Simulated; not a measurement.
# GeS2: a ladder of calculations

Cell of run 1: a structure deposited in the COD, taken as it stands.

Space group Fdd2 (No. 43); a = 11.6600, b = 22.3400, c = 6.8600 Å.

| site | Wyckoff | site symmetry | x | y | z |
| --- | --- | --- | --- | --- | --- |
| Ge1 | 8a | ..2 | 0.0000 | 0.0000 | 0.0000 |
| Ge3 | 16b | 1 | 0.6250 | 0.8610 | 0.5000 |
| S7 | 16b | 1 | 0.5220 | 0.4200 | 0.8170 |
| S11 | 16b | 1 | 0.6520 | 0.5140 | 0.1830 |
| S15 | 16b | 1 | 0.5620 | 0.3750 | 0.2780 |

One atom of each set is listed; the run and its k-mesh use a cell of 18 atoms with edges of 11.68, 6.76, 12.60 Å.

Relaxed positions (PBE, cell held):

Ge1 (0.0000, 0.0000, 0.9940)
Ge3 (0.6230, 0.8611, 0.5126)
S7 (0.5470, 0.4246, 0.7935)
S11 (0.6629, 0.5186, 0.1576)
S15 (0.5586, 0.3718, 0.3173)

All runs are DFT with the program (plane waves and PAW, scalar-relativistic unless spin–orbit coupling is named, Γ-centred meshes, Fermi–Dirac smearing where given) in this cell.

Run 1: PBE, atoms as given; 420 eV, 5×5×5 k-points, smearing 0.02 eV.
Run 2: PBE, atoms relaxed; 420 eV, 5×5×5 k-points, smearing 0.02 eV.
Run 3: r2SCAN, at the relaxed atoms; 500 eV, 5×5×5 k-points, smearing 0.02 eV.

| run | Ge3 V_zz (η) | S7 V_zz (η) | S11 V_zz (η) | S15 V_zz (η) |
| --- | --- | --- | --- | --- |
| 1 | -4.05 (0.90) | -17.50 (0.73) | -19.02 (0.50) | -16.24 (0.83) |
| 2 | -1.51 (0.24) | -18.94 (0.41) | -20.2 (0.42) | -19.29 (0.36) |
| 3 | ? | ? | ? | ? |

V_zz in 10²¹ V/m²; 4 of the 5 sets of like atoms are followed.

(1) Estimate the row of run 3.

Results:

(1) Ge3: -1.52 (0.35); S7: -18.90 (0.42); S11: -19.96 (0.43); S15: -19.22 (0.37). It lies nearest to run 2, from whose tensors on these sites it differs by 0.28 at most (largest principal value of the difference, on S11). Taken one at a time, the positions of the atoms (as given or relaxed) move the tensors on these sites by up to 10.43 (largest principal value of the change, on S7), the functional (r2SCAN with its higher cutoff) by 0.28 (S11). On some sites the largest principal value moves to another axis from run to run, and the sign of V_zz can flip with it.

The database positions were far from equilibrium, so the relaxed structure may not be the compound's real one. In runs 1, 3 the atoms aren't at the calculated equilibrium (largest force 3.2, 0.39 eV/Å). The cell isn't the equilibrium one in run 1 (calculated pressure 8 GPa, with larger principal stresses), and the entry's cell may itself be off. Run 1: The database positions are far from the calculated equilibrium, so these values describe the entry as written and may be far from the real compound's.

Run times: 3 timed runs behind this (inputs of 18 atoms) needed 3 to 9.4 min of wall time each, on one thread of Arm Neoverse V2. Launch command: `dft run input.yaml --threads 1 --pin off --max-ram 3072MiB --backend cpu --events-out ev --progress --plain --runs-dir out`. The hosts were shared, so the times are rough. The program was a development build.
